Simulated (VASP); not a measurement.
# TiS2 (Fd-3m) in VASP: a series of runs

The runs below take TiS2 through single point, with PBE.

Everything below comes from runs of VASP 6.6.1. Logs are shortened: lines on timing, memory, paths and dates and some standing lists are left out, and cuts for length are marked.

## (1) The crystal as given

The structure is cubic, space group Fd-3m (No. 227). The conventional cell has a = 9.808 Å, b = 9.808 Å, c = 9.808 Å, α = 90.00°, β = 90.00°, γ = 90.00°. Ti (site symmetry -3m) is surrounded by 6 S at 2.43 Å. S (site symmetry 3m) has 3 Ti at 2.43 Å as nearest neighbours.

Measurements of this composition are mostly on another form, of space group No. 164.

## (2) Single point, PBE

Contents of INCAR:

```
  PREC = Accurate
  ENCUT = 520
  EDIFF = 1E-6
  ISMEAR = 0
  SIGMA = 0.05
  LREAL = F
  LASPH = T
  NELM = 100
  ALGO = Normal
  ISIF = 2
  LWAVE = F
  LCHARG = F
  GGA = PE
  NBANDS = 56
```

Contents of KPOINTS:

```
regular mesh
0
Gamma
  5 5 5
```

Contents of POSCAR:

```
TiS2
6.9356
    0.000000000000      0.707111087837      0.707111087837
    0.707111087837      0.000000000000      0.707111087837
    0.707111087837      0.707111087837      0.000000000000
Ti S
4 8
Direct
    0.6250000000      0.6250000000      0.6250000000
    0.1250000000      0.6250000000      0.6250000000
    0.6250000000      0.1250000000      0.6250000000
    0.6250000000      0.6250000000      0.1250000000
    0.8724209500      0.8724209500      0.3827371500
    0.8724209500      0.3827371500      0.8724209500
    0.3827371500      0.8724209500      0.8724209500
    0.3775790500      0.3775790500      0.3775790500
    0.3775790500      0.8672628500      0.3775790500
    0.3775790500      0.3775790500      0.8672628500
    0.8672628500      0.3775790500      0.3775790500
    0.8724209500      0.8724209500      0.8724209500
```

Potentials or basis: VASP PAW PBE potentials, release 64 (Ti_pv, S).

The run is started by

```
cat potpaw_PBE.64/Ti_pv/POTCAR potpaw_PBE.64/S/POTCAR > POTCAR
mpirun -np 1 vasp_std > vasp.out
```

OUTCAR:

```text
PREC = Accurate
   ENCUT = 520
   EDIFF = 1E-6
   ISMEAR = 0
   LREAL = F
   LASPH = T
   NELM = 100
   ISIF = 2
   GGA = PE

 ion  position               nearest neighbor table
   1  0.625  0.625  0.625-   5 2.43   6 2.43   7 2.43   9 2.43  10 2.43  11 2.43
   2  0.125  0.625  0.625-   8 2.43  12 2.43   5 2.43   9 2.43  10 2.43   6 2.43
   3  0.625  0.125  0.625-   8 2.43  12 2.43   5 2.43  10 2.43  11 2.43   7 2.43
   4  0.625  0.625  0.125-   8 2.43  12 2.43   6 2.43   9 2.43  11 2.43   7 2.43
   5  0.872  0.872  0.383-   1 2.43   2 2.43   3 2.43
   6  0.872  0.383  0.872-   1 2.43   2 2.43   4 2.43
   7  0.383  0.872  0.872-   1 2.43   3 2.43   4 2.43
   8  0.378  0.378  0.378-   2 2.43   3 2.43   4 2.43
   9  0.378  0.867  0.378-   1 2.43   2 2.43   4 2.43
  10  0.378  0.378  0.867-   1 2.43   2 2.43   3 2.43
  11  0.867  0.378  0.378-   1 2.43   3 2.43   4 2.43
  12  0.872  0.872  0.872-   2 2.43   3 2.43   4 2.43

  LATTYP: Found a face centered cubic cell.
 ALAT       =     9.8084793216

  Lattice vectors:

 A1 = (   0.0000000000,   4.9042396608,   4.9042396608)
 A2 = (   4.9042396608,   0.0000000000,   4.9042396608)
 A3 = (   4.9042396608,   4.9042396608,   0.0000000000)

Analysis of symmetry for initial positions (statically):
=====================================================================
 Subroutine PRICEL returns:
 Original cell was already a primitive cell.

 Routine SETGRP: Setting up the symmetry group for a
 face centered cubic supercell.

 Subroutine GETGRP returns: Found 48 space group operations
 (whereof 24 operations were pure point group operations)
 out of a pool of 48 trial point group operations.

The static configuration has the point symmetry T_d .
 The point group associated with its full space group is O_h .

Analysis of symmetry for dynamics (positions and initial velocities):
=====================================================================
 Subroutine PRICEL returns:
 Original cell was already a primitive cell.

 Routine SETGRP: Setting up the symmetry group for a
 face centered cubic supercell.

 Subroutine GETGRP returns: Found 48 space group operations
 (whereof 24 operations were pure point group operations)
 out of a pool of 48 trial point group operations.

The dynamic configuration has the point symmetry T_d .
 The point group associated with its full space group is O_h .

 Subroutine INISYM returns: Found 48 space group operations
 (whereof 24 operations are pure point group operations),
 and found     1 'primitive' translations

----------------------------------------------------------------------------------------

                                     Primitive cell

  volume of cell :     235.9093

  direct lattice vectors                    reciprocal lattice vectors
     0.000000000  4.904239661  4.904239661    -0.101952603  0.101952603  0.101952603
     4.904239661  0.000000000  4.904239661     0.101952603 -0.101952603  0.101952603
     4.904239661  4.904239661  0.000000000     0.101952603  0.101952603 -0.101952603

  length of vectors
     6.935642241  6.935642241  6.935642241     0.176587089  0.176587089  0.176587089

  position of ions in fractional coordinates (direct lattice)
     0.625000000  0.625000000  0.625000000
     0.125000000  0.625000000  0.625000000
     0.625000000  0.125000000  0.625000000
     0.625000000  0.625000000  0.125000000
     0.872420950  0.872420950  0.382737150
     0.872420950  0.382737150  0.872420950
     0.382737150  0.872420950  0.872420950
     0.377579050  0.377579050  0.377579050
     0.377579050  0.867262850  0.377579050
     0.377579050  0.377579050  0.867262850
     0.867262850  0.377579050  0.377579050
     0.872420950  0.872420950  0.872420950

  ion indices of the primitive-cell ions
   primitive index   ion index
                 1           1
                 2           2
                 3           3
                 4           4
                 5           5
                 6           6
                 7           7
                 8           8
                 9           9
                10          10
                11          11
                12          12

----------------------------------------------------------------------------------------

 KPOINTS: regular mesh

Automatic generation of k-mesh.
 Grid dimensions read from file:
 generate k-points for:    5    5    5

 Generating k-lattice:

  Cartesian coordinates                     Fractional coordinates (reciprocal lattice)
    -0.020390521  0.020390521  0.020390521     0.200000000  0.000000000  0.000000000
     0.020390521 -0.020390521  0.020390521     0.000000000  0.200000000  0.000000000
     0.020390521  0.020390521 -0.020390521     0.000000000  0.000000000  0.200000000

  Length of vectors
     0.035317418  0.035317418  0.035317418

  Shift w.r.t. Gamma in fractional coordinates (k-lattice)
     0.000000000  0.000000000  0.000000000

 Subroutine IBZKPT returns following result:
 ===========================================

 Found     10 irreducible k-points:

 Following reciprocal coordinates:
            Coordinates               Weight
  0.000000  0.000000  0.000000      1.000000
  0.200000  0.000000  0.000000      8.000000
  0.400000  0.000000  0.000000      8.000000
  0.200000  0.200000  0.000000      6.000000
  0.400000  0.200000  0.000000     24.000000
 -0.400000  0.200000  0.000000     24.000000
 -0.200000  0.200000  0.000000     12.000000
  0.400000  0.400000  0.000000      6.000000
 -0.400000  0.400000  0.000000     12.000000
 -0.400000  0.400000  0.200000     24.000000
   k-points           NKPTS =     10   k-points in BZ     NKDIM =     10   number of bands    NBANDS=     56
   number of dos      NEDOS =    301   number of ions     NIONS =     12
   total plane-waves  NPLWV = 157464
   dimension x,y,z NGX =    54 NGY =   54 NGZ =   54
   dimension x,y,z NGXF=   108 NGYF=  108 NGZF=  108
   ions per type =               4   8
   NGX,Y,Z   is equivalent  to a cutoff of  12.94, 12.94, 12.94 a.u.
   NGXF,Y,Z  is equivalent  to a cutoff of  25.89, 25.89, 25.89 a.u.
 SYSTEM =  unknown system
   PREC   = accura    normal or accurate (medium, high low for compatibility)
   ISTART =      0    job   : 0-new  1-cont  2-samecut
   ICHARG =      2    charge: 1-file 2-atom 10-const
   ISPIN  =      1    spin polarized calculation?
   LNONCOLLINEAR =      F non collinear calculations
   LSORBIT =      F    spin-orbit coupling
   LASPH  =      T    aspherical Exc in radial PAW
   ENCUT  =  520.0 eV  38.22 Ry    6.18 a.u.  12.90 12.90 12.90*2*pi/ulx,y,z
   NELM   =    100;   NELMIN=  2; NELMDL= -5     # of ELM steps
   EDIFF  = 0.1E-05   stopping-criterion for ELM
   LREAL  =      F    real-space projection
   EDIFFG = 0.1E-04   stopping-criterion for IOM
   NSW    =      0    number of steps for IOM
   IBRION =     -1    ionic relax: 0-MD 1-quasi-New 2-CG
   NFREE  =      0    steps in history (QN), initial steepest desc. (CG)
   ISIF   =      2    stress and relaxation
   ISYM   =      2    0-nonsym 1-usesym 2-fastsym
   POTIM  = 0.5000    time-step for ionic-motion
   TEBEG  =    0.0;   TEEND  =   0.0 temperature during run
   PSTRESS=    0.0 pullay stress
   NELECT =      88.0000    total number of electrons
   NUPDOWN=      -1.0000    fix difference up-down
   EMIN   =  10.00;   EMAX   =-10.00  energy-range for DOS
   EFERMI =   0.00;   METHOD = LEGACY
   ISMEAR =     0;   SIGMA  =   0.05  broadening in eV -4-tet -1-fermi 0-gaus
   EFERMI_NEDOS =   21; number of points for ismear=-14 and -15
   IALGO  =     38    algorithm
   IMIX   =      4    mixing-type and parameters
     AMIX     =   0.40;   BMIX     =  1.00
     AMIX_MAG =   1.60;   BMIX_MAG =  1.00
  volume/ion in A,a.u.               =      19.66       132.67
  Fermi-wavevector in a.u.,A,eV,Ry     =   1.178476  2.226997 18.895845  1.388805
  Thomas-Fermi vector in A             =   2.314804
   LORBIT       =      0    0 simple, 1 ext, 2 COOP (PROOUT), +10 PAW based schemes
   GGA     = PE    functional components
   LHFCALC =     F    Hartree Fock is set to
   AEXX    =    0.0000 exact exchange contribution
   IVDW    =     0    specifies the selected vdW correction
   LEPSILON=     F    determine dielectric tensor
   LRPA    =     F    only Hartree local field effects (RPA)
 non-spin polarized calculation
 Gauss-broadening in eV      SIGMA  =   0.05
  energy-cutoff  :      520.00
  volume of cell :      235.91
 maximum number of plane-waves:      6389
 NGX is ok and might be reduce to    54
   NGX = 25   NGY = 25   NGZ = 25

 number of electron      88.0000013 magnetization

 Free energy of the ion-electron system (eV)
  ---------------------------------------------------
  ext. energy  EPLUGINS =         0.00000000
  ---------------------------------------------------
  free energy    TOTEN  =       -79.33647764 eV

  energy without entropy =      -79.33550886  energy(sigma->0) =      -79.33599325

 E-fermi :   4.3659     XC(G=0):  -9.8915

 val. band max:        4.1012282959   @ k =   0.2000   0.0000   0.0000
 cond. band min:       4.3993833207   @ k =   0.0000   0.0000   0.0000
 fundamental gap:      0.2981550248
 Fermi energy:         4.3658568672

 k-point     1 :       0.0000    0.0000    0.0000
  band No.  band energies     occupation
      1     -29.6505      2.00000
      2     -29.5851      2.00000
      3     -29.5851      2.00000
      4     -29.5851      2.00000
      5     -29.5532      2.00000
      6     -29.5532      2.00000
[... 579 lines left out ...]
     55       6.2342      0.00000
     56       6.2461      0.00000

------------------------ aborting loop because EDIFF is reached ----------------------------------------

  FORCE on cell =-STRESS in cart. coord.  units (eV):
  Direction    XX          YY          ZZ          XY          YZ          ZX
  --------------------------------------------------------------------------------------
  -------------------------------------------------------------------------------------
  Total        1.0109852      1.0109852      1.0109852     -0.0000000      0.0000000      0.0000000
  in kB        6.8661031      6.8661031      6.8661031     -0.0000000      0.0000000      0.0000000
  external PRESSURE =       6.8661031 kB  Pullay stress =       0.0000000 kB

 VOLUME and BASIS-vectors are now :
 -----------------------------------------------------------------------------
  energy-cutoff  :      520.00
  volume of cell :      235.91
      direct lattice vectors                 reciprocal lattice vectors
     0.000000000  4.904239661  4.904239661    -0.101952603  0.101952603  0.101952603
     4.904239661  0.000000000  4.904239661     0.101952603 -0.101952603  0.101952603
     4.904239661  4.904239661  0.000000000     0.101952603  0.101952603 -0.101952603

 POSITION                                       TOTAL-FORCE (eV/Angst)
 -----------------------------------------------------------------------------------
      6.13030      6.13030      6.13030        -0.000000     -0.000000     -0.000000
      6.13030      3.67818      3.67818        -0.000000     -0.000000     -0.000000
      3.67818      6.13030      3.67818        -0.000000     -0.000000     -0.000000
      3.67818      3.67818      6.13030        -0.000000     -0.000000     -0.000000
      6.15560      6.15560      8.55712        -0.066086     -0.066086      0.066086
      6.15560      8.55712      6.15560        -0.066086      0.066086     -0.066086
      8.55712      6.15560      6.15560         0.066086     -0.066086     -0.066086
      3.70348      3.70348      3.70348        -0.066086     -0.066086     -0.066086
      6.10500      3.70348      6.10500         0.066086     -0.066086      0.066086
      6.10500      6.10500      3.70348         0.066086      0.066086     -0.066086
      3.70348      6.10500      6.10500        -0.066086      0.066086      0.066086
      8.55712      8.55712      8.55712         0.066086      0.066086      0.066086
 -----------------------------------------------------------------------------------
    total drift:                               -0.000000      0.000000      0.000000

  FREE ENERGIE OF THE ION-ELECTRON SYSTEM (eV)
  ---------------------------------------------------
  free  energy   TOTEN  =       -79.3364776398 eV

  energy  without entropy=      -79.3355088633  energy(sigma->0) =      -79.33599325
```

Run time: 2.4 min. Hardware: 1 thread of Intel Xeon Platinum 8488C (Sapphire Rapids), shared host; peak memory 0.45 GiB.

Results:

```
Free energy            : -79.3365 eV
Pressure               : 0.7 GPa
Largest force          : 0.114 eV/Å
Band gap on the k mesh : none (metal or under the smearing width)
```

Forces in eV/Å, atoms in the order of the input:
```
Ti   0.000  0.000  0.000
Ti   0.000  0.000  0.000
Ti   0.000  0.000  0.000
Ti   0.000  0.000  0.000
S   -0.066 -0.066  0.066
S   -0.066  0.066 -0.066
S    0.066 -0.066 -0.066
S   -0.066 -0.066 -0.066
S    0.066 -0.066  0.066
S    0.066  0.066 -0.066
S   -0.066  0.066  0.066
S    0.066  0.066  0.066
```

## (3) Single point, PBE

Contents of run.py:

```python
from ase.calculators.vasp import Vasp
from ase.dft.bandgap import bandgap
from ase.io import read

atoms = read('POSCAR')
calc = Vasp(
    directory='calc',
    xc='pbe',
    pp='PBE',
    setups='materialsproject',
    prec='Accurate',
    encut=520,
    ediff=1e-07,
    ismear=0,
    sigma=0.05,
    lreal=False,
    lasph=True,
    nelm=60,
    algo='Normal',
    isif=2,
    lwave=False,
    lcharg=False,
    kpts=[5, 5, 5],
    gamma=True,
)
atoms.calc = calc

print('energy (eV):', atoms.get_potential_energy())
print('free energy (eV):', atoms.get_potential_energy(force_consistent=True))
print('forces (eV/A):')
print(atoms.get_forces())
print('stress (eV/A^3, Voigt):', atoms.get_stress())
print('Fermi level (eV):', calc.get_fermi_level())
gap, top, bottom = bandgap(calc)
print('band gap (eV):', gap, 'from (spin, k, band)', top, 'to', bottom)
```

Edit POSCAR of step 2 so:

```diff
@@ -1,6 +1,6 @@
 TiS2
-6.9356
-    0.000000000000      0.707111087837      0.707111087837
-    0.707111087837      0.000000000000      0.707111087837
-    0.707111087837      0.707111087837      0.000000000000
+1.0
+    0.0000000000      4.9042396608      4.9042396608
+    4.9042396608      0.0000000000      4.9042396608
+    4.9042396608      4.9042396608      0.0000000000
 Ti S
```

Potentials or basis: VASP PAW PBE potentials, release 64 (Ti_pv, S).

The run is started by

```
python run.py
```

It took 2.5 min on 1 thread of Intel Xeon Platinum 8488C (Sapphire Rapids), shared host; peak memory 0.45 GiB.

Results (log left out):

| Property | Result |
| --- | --- |
| Free energy | -79.3365 eV |
| Pressure | 0.7 GPa |
| Largest force | 0.115 eV/Å |
| Band gap on the k mesh | none (metal or under the smearing width) |

Forces in eV/Å, atoms in the order of the input:
```
Ti   0.000  0.000  0.000
Ti   0.000  0.000  0.000
Ti   0.000  0.000  0.000
Ti   0.000  0.000  0.000
S   -0.066 -0.066  0.066
S   -0.066  0.066 -0.066
S    0.066 -0.066 -0.066
S   -0.066 -0.066 -0.066
S    0.066 -0.066  0.066
S    0.066  0.066 -0.066
S   -0.066  0.066  0.066
S    0.066  0.066  0.066
```

Levels at points of the mesh, in eV from the Fermi level:
```tsv
k point	band 40	band 41	band 42	band 43	band 44	band 45	band 46	band 47	band 48	band 49
(0.00, 0.00, 0.00)	-1.58	-1.58	-0.35	-0.35	0.03	0.03	0.03	0.28	0.77	0.77
```
